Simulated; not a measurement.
Crystal: CrAgS2.

```
Ag Cr S
1.0
     1.74870    1.00961    6.82700
    -1.74870    1.00961    6.82700
     0.00000   -2.01922    6.82700
Ag Cr S
1 1 2
Direct
  0.84400 0.84400 0.84400
  0.00000 0.00000 0.00000
  0.26590 0.26590 0.26590
  0.72870 0.72870 0.72870
```

Base run:

```yaml
Program: an electronic-structure code
Functional: PBE
Potentials_or_basis: built-in PAW
Cutoff: "420 eV (not typed: the program's choice for these potentials)"
k_mesh: 9 × 9 × 9
Occupations: gaussian, width 0.029 eV
Spin: collinear spin, ferromagnetic start
Starting_moments: "[0.0, 3.0, 0.0, 0.0] μB"
```

Its results: band gap on the k mesh 0.75 eV, indirect (least direct gap 0.90 eV); pressure 1.1 GPa; net moment 3.00 μB per cell; site moments Ag +0.01; Cr +2.66; S -0.02, -0.06 μB; largest force 0.542 eV/Å.

**Question.** The run is repeated on the same cell with these changes: functional from PBE to RPBE; occupations from gaussian, width 0.029 eV to fermi-dirac, width 0.05 eV. What comes out?

**Answer.** Band gap on the k mesh 0.86 eV, indirect (least direct gap 0.95 eV); pressure 4.3 GPa; net moment 3.00 μB per cell; site moments Ag +0.00; Cr +2.68; S -0.03, -0.06 μB; largest force 0.510 eV/Å.

Caveats: a cell with one magnetic atom can't hold antiferromagnetic order, which such compounds often take; odd divisions of the mesh miss points on the zone boundary, where band edges often lie, so the gap on the mesh can be too wide (some runs); the PAW data sets come from PBE, with cores solved anew for the run's functional, which leaves a small shift of forces and pressure (some runs).

Wall times with 4 atoms in the input: PBE single point, 8.5 s on 2 threads of AMD EPYC 9R45 (Zen 5); RPBE band structure, 29 s on 2 threads of Intel Xeon 6975P-C (Granite Rapids). Launch command: `dft run input.yaml --threads 2 --pin off --max-ram 5632MiB --backend cpu --events-out ev --progress --plain --runs-dir out`. The times give a sense of scale, and aren't a controlled comparison. The hosts were shared with other jobs. The program was a development build.
